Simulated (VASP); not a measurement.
**MoW: relaxation of cell and atoms with PBEsol**

Crystal: MoW.

```
CELL_PARAMETERS angstrom
1.57928 -2.23430 0.00000
1.57928 2.23430 0.00000
0.00000 0.00000 4.48659
ATOMIC_POSITIONS crystal
W 0.50000 0.50000 0.50000
Mo 0.00000 0.00000 0.00000
```

The cell comes from a database or a generator and needn't be the stable form of this composition.

```json
{
  "Program": "VASP 6.6.1",
  "Task": "relaxation of cell and atoms",
  "Functional": "PBEsol",
  "Potentials or basis": "VASP PAW PBE potentials, release 64 (W_sv, Mo_sv)",
  "Cutoff": "600 eV",
  "k mesh": "8 × 8 × 6",
  "Occupations": "fermi-dirac, width 0.05 eV",
  "Spin": "no spin polarisation",
  "Ladder": "gaps",
  "Further INCAR settings": "ALGO = Fast; EDIFF = 1e-07; IBRION = 2; EDIFFG = -0.01; NSW = 40; ISIF = 3"
}
```

```
Relaxed volume                         : 15.55 Å³/atom
Relaxed cell                           : a = 2.732 Å, b = 2.732 Å, c = 4.424 Å, α = 90.00°, β = 90.00°, γ = 109.64°
Space group after relaxing (to 0.05 Å) : Cmmm (No. 65)
Energy gained by relaxing              : 5.9 meV/atom
Ionic steps                            : 7
Pressure after relaxing                : 0.0 GPa
Band gap on the k mesh                 : none (metal or under the smearing width)
```

Stress tensor (GPa, compression positive):
```
-0.09  0.00  0.00
 0.00  0.09  0.00
 0.00  0.00  0.00
```

Step by step:
```tsv
step	energy change (eV)	largest force (eV/Å)	pressure (GPa)	volume (Å³)
1	0.0000	0.0000	-5.23	31.66
2	0.0904	0.0000	19.80	29.35
3	-0.0105	0.0000	0.14	31.08
4	-0.0105	0.0000	0.27	31.07
5	-0.0118	0.0000	-0.01	31.09
6	-0.0118	0.0000	-0.01	31.09
7	-0.0118	0.0000	0.00	31.09
```

Final structure:
```
W Mo
1.0
     1.57382   -2.23278    0.00000
     1.57382    2.23278    0.00000
     0.00000    0.00000    4.42422
W Mo
1 1
Cartesian
  1.5738 0.0000 2.2121
  0.0000 0.0000 0.0000
```

Levels at points of the mesh, in eV from the Fermi level:
| k point | band 11 | band 12 | band 13 | band 14 | band 15 | band 16 | band 17 | band 18 |
| --- | --- | --- | --- | --- | --- | --- | --- | --- |
| (0.00, 0.00, 0.00) | -3.42 | -1.32 | -1.22 | -1.14 | 1.38 | 1.77 | 1.87 | 2.37 |
| (0.50, 0.00, 0.00) | -3.06 | -2.98 | -1.99 | -1.81 | 1.30 | 2.00 | 2.55 | 3.31 |
| (0.50, 0.50, 0.00) | -5.58 | -3.49 | 1.22 | 2.08 | 2.91 | 4.32 | 4.75 | 4.85 |
| (0.00, 0.00, 0.50) | -2.42 | -2.42 | -1.67 | -1.54 | 1.05 | 1.14 | 1.73 | 1.74 |
| (0.50, 0.00, 0.50) | -3.47 | -3.41 | 1.11 | 1.48 | 1.76 | 2.08 | 2.80 | 3.15 |
| (0.50, 0.50, 0.50) | -3.50 | -3.43 | -0.81 | -0.47 | 0.25 | 0.38 | 4.44 | 5.86 |

It took 92 s on 1 thread of Intel(R) Xeon(R) 6975P-C (Granite Rapids), on a shared host, peak memory 0.21 GiB.

Caveat: the PAW data sets were made with another functional, which shifts forces and pressure a little. Spin-orbit coupling is left out, which matters for the levels of W.
